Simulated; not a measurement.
# How far is PAW off for MnSe?

```xyz
2
Lattice="0.0000 2.7240 2.7240 2.7240 0.0000 2.7240 2.7240 2.7240 0.0000" Properties=species:S:1:pos:R:3 pbc="T T T"
Mn    0.0000    0.0000    0.0000
Se    2.7240    2.7240    2.7240
```

Atoms are numbered in the order listed.

Conventional cell: a = 5.448 Å, b = 5.448 Å, c = 5.448 Å, α = 90.00°, β = 90.00°, γ = 90.00°. Mn (atom 1) has 6 Se at 2.72 Å as nearest neighbours. Around Se (atom 2) lie 6 Mn at 2.72 Å.

The cell is COD entry 9008676, as deposited and not checked against the literature; nothing was relaxed. It is an old determination, and later ones may differ.

Other magnetic orders may lie lower; this is the state that the run reached.

All numbers are computed: DFT, r2SCAN, PAW with the program's default frozen-core files, scalar-relativistic; DFT, r2SCAN, all-electron LAPW, scalar-relativistic.

For PAW: a Γ-centred 10×10×10 k mesh, Fermi–Dirac smearing of 0.05 eV, cutoff 500 eV, spin-polarised from start moments Mn1 4 μB; the PAW files were made with PBE, and the program remakes their frozen cores for this functional. LAPW targets a basis error of 0.25 meV/atom. The runs share mesh, smearing and spin set-up. Plane-wave (PAW) pressures include the program's estimate of the Pulay term.

Stress and pressure are positive in compression.

Levels count from the Fermi level.

| quantity | PAW | LAPW |
| --- | --- | --- |
| pressure (GPa) | 0.81 | 0.80 |
| moment of the cell (μB) | 4.986 | 4.986 |
| highest filled spin-up level at W (eV) | -2.831 | -2.832 |
| lowest empty spin-up level at W (eV) | 3.821 | 3.825 |
| highest filled spin-up level at Γ (eV) | -1.690 | -1.688 |
| lowest empty spin-up level at Γ (eV) | 1.346 | 1.355 |
| highest filled spin-up level at U (eV) | -1.916 | -1.917 |
| lowest empty spin-up level at U (eV) | 2.030 | 2.035 |

PAW's pressure differs from the LAPW value by about 0.01 GPa or less.

Timing: of two timed runs behind this (inputs of 2 atoms), the shorter took 26 s of wall time and the longer 2.2 min, on one thread (processor not recorded). The program was a development build.
